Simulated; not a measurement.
A first try at a convergence test of the plane-wave cutoff of PbSe, space group Fmm2, using the DFT code, driven from Python.

`pbse.py`:
```python
"""Cutoff test for PbSe."""

import dft as az
import pandas as pd
from pymatgen.core import Lattice, Structure
from pymatgen.io.ase import AseAtomsAdaptor


def main() -> None:
    pmg_structure = Structure(
        Lattice([(0.0, 12.000799, 3.125442), (3.118151, 0.0, 3.125442), (3.118151, 12.000799, 0.0)]),
        ["Pb", "Pb", "Se", "Se"],
        [
            (0.19073, 0.805267, 0.194733),
            (0.805267, 0.19073, 0.80927),
            (0.674423, 0.295581, 0.704419),
            (0.295581, 0.674423, 0.325577),
        ],
    )
    system = az.Crystal.from_ase(AseAtomsAdaptor.get_atoms(pmg_structure))

    calculation = system.calculation()
    calculation = calculation.functional("pbesol", dispersion="D3(BJ)")
    calculation = calculation.kpoints(density=2.5)
    calculation = calculation.occupations(az.OccupationsMethod.FIXED)
    calculation = calculation.scf(max_iterations=2)
    calculation = calculation.stress()

    rows = []
    for value in [250, 325, 400, 475]:
        r = calculation.basis(value).run(threads=1).report
        rows.append((value, r["free_energy_ev"] / len(r["lattice"]["sites"]), r["n_iterations"], sum(r["stress_gpa"][i][i] for i in range(3)) / 3, r["n_pw"]))

    table = pd.DataFrame(rows, columns=["cutoff (eV)", "F/atom (eV)", "iterations", "P (GPa)", "plane waves"])
    print(table.round(5).to_string(index=False))

    # differences from the last row
    for row in rows[:-1]:
        shift = 1000 * (row[1] - rows[-1][1])
        print(f"{row[0]}: {shift:+.2f} meV/atom" + ("  (within 2 meV)" if abs(shift) < 2 else ""))


if __name__ == "__main__":
    main()
```

```console
$ python pbse.py
DeckWarning: basis.ecutwfc = 250 eV is below the records' recommended 420 eV, and the density's cutoff is lower with it unless basis.ecutrho_ratio is high enough to keep the records' density cutoff: compare with a run at a higher cutoff
Traceback (most recent call last):
  File "pbse.py", line 44, in <module>
    main()
    ~~~~^^
  File "pbse.py", line 31, in main
    r = calculation.basis(value).run(threads=1).report
        ~~~~~~~~~~~~~~~~~~~~~~~~~~~~^^^^^^^^^^^
  ...
dft.NonConvergedError: did not converge after 2 iterations: onsite_residual = 2.47e-2 (threshold 1.00e-7), under the density mixer `msr1`, which `scf.mixing.algorithm: auto` chose by the deck's other keys (type `scf.mixing.algorithm: msr1` to keep it); at k-index 2, counted from 0 in this SCF's own list of k-points, the highest band that the last eigensolve's fill by count filled, 1.435307 eV, and the lowest that it left empty, 3.108976 eV, lay 1.674e0 eV apart, the closest at any k-point: where those lie closer than the levels still move from one iteration to the next, and no symmetry of the run holds them equal, such a fill need not settle, and opposed starting moments at zero total moment, or else a narrow smearing, may settle it (`scf.occupations.method`, Limitations, in the input reference); raise `scf.max_iter`, which need not help a stalled SCF, or adjust the mixing (`scf.mixing`) or, under a smearing, its width (`scf.occupations.width`, in either direction: another width is another result); this SCF holds its density and magnetisation to the symmetry operations that it keeps, and cannot end on a state that breaks one of them: if the state sought breaks one, re-run with [...]
```
(Warnings from the package without file and line, shortened; library frames cut from the traceback.)

Find the fault and give the corrected script.

The fault: the SCF is allowed too few iterations. Mended:

```diff
--- before
+++ after
@@ -25,3 +25,2 @@
     calculation = calculation.occupations(az.OccupationsMethod.FIXED)
-    calculation = calculation.scf(max_iterations=2)
     calculation = calculation.stress()
```

The mended script runs so:

```console
$ python pbse.py
DeckWarning: basis.ecutwfc = 250 eV is below the records' recommended 420 eV, and the density's cutoff is lower with it unless basis.ecutrho_ratio is high enough to keep the records' density cutoff: compare with a run at a higher cutoff
DeckWarning: basis.ecutwfc = 325 eV is below the records' recommended 420 eV, and the density's cutoff is lower with it unless basis.ecutrho_ratio is high enough to keep the records' density cutoff: compare with a run at a higher cutoff
DeckWarning: basis.ecutwfc = 400 eV is below the records' recommended 420 eV, and the density's cutoff is lower with it unless basis.ecutrho_ratio is high enough to keep the records' density cutoff: compare with a run at a higher cutoff
 cutoff (eV)  F/atom (eV)  iterations  P (GPa)  plane waves
         250  -8589.69769           7 -1.43022         2079
         325  -8590.18561           7 -1.46018         3135
         400  -8590.19147           7 -1.45937         4219
         475  -8590.19210           7 -1.45980         5467
250: +494.41 meV/atom
325: +6.49 meV/atom
400: +0.63 meV/atom  (within 2 meV)
```
(Warnings from the package without file and line.)

Notes:
- Pressure is positive in compression.
- Spin-orbit coupling, which matters for elements this heavy, is left out.
- This cell is a computed structure, which may not be the phase found in nature.
- Shifts are counted from the last row, which is itself no proven limit.
- Hardware and time: 24 s on 1 thread of AMD EPYC 7R43 64-Core Processor (Zen 3), on a shared host, peak memory 0.65 GiB.

(Lines on the test bed's own set-up are left out of the output.)
